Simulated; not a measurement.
# LuHg, one cell by several methods

```
CELL_PARAMETERS angstrom
3.60700 0.00000 0.00000
0.00000 3.60700 0.00000
0.00000 0.00000 3.60700
ATOMIC_POSITIONS crystal
Lu 0.50000 0.50000 0.50000
Hg 0.00000 0.00000 0.00000
```

Atoms are numbered in the order listed.

The conventional cell has a = 3.607 Å, b = 3.607 Å, c = 3.607 Å, α = 90.00°, β = 90.00°, γ = 90.00°. Around Lu (atom 1) lie 8 Hg at 3.12 Å. Around Hg (atom 2) lie 8 Lu at 3.12 Å.

The cell is COD entry 1523433, as deposited and not checked against the literature; nothing was relaxed.

Spin–orbit coupling is left out, though it moves levels of the heavy atoms by tenths of an eV or more.

All numbers are computed: DFT, PBE, PAW with the program's default frozen-core files, scalar-relativistic; DFT, PBE, all-electron PAW with datasets made for the crystal, scalar-relativistic; DFT, PBE, all-electron LAPW, scalar-relativistic.

For PAW: a Γ-centred 10×10×10 k mesh, Fermi–Dirac smearing of 0.05 eV, cutoff 420 eV, no spin polarisation. The crystal-made all-electron datasets (AE datasets) take a cutoff of 340 eV at this cell. LAPW targets a basis error of 0.25 meV/atom. The runs share mesh, smearing and spin set-up. Plane-wave (PAW) pressures include the program's estimate of the Pulay term.

Stress and pressure are positive in compression.

Levels count from the Fermi level.

| quantity | PAW | AE datasets | LAPW |
| --- | --- | --- | --- |
| pressure (GPa) | 3.05 | 3.05 | 3.05 |
| highest filled level at R (eV) | -1.611 | -1.612 | -1.612 |
| lowest empty level at R (eV) | 5.228 | 5.228 | 5.228 |
| highest filled level at M (eV) | -0.935 | -0.935 | -0.935 |
| lowest empty level at M (eV) | 0.302 | 0.303 | 0.303 |

PAW's pressure differs from the LAPW value by about 0.01 GPa or less. Datasets made for the crystal and LAPW share parts of one code, so their agreement isn't an independent check.

Timing: 3 timed runs behind this (inputs of 2 atoms) took 17 to 53 s of wall time each, on one thread (processor not recorded). Launch command: `dft run input.yaml --threads 1 --pin off --max-ram 2048MiB --backend cpu --events-out ev --progress --plain --runs-dir out`. The program was a development build.
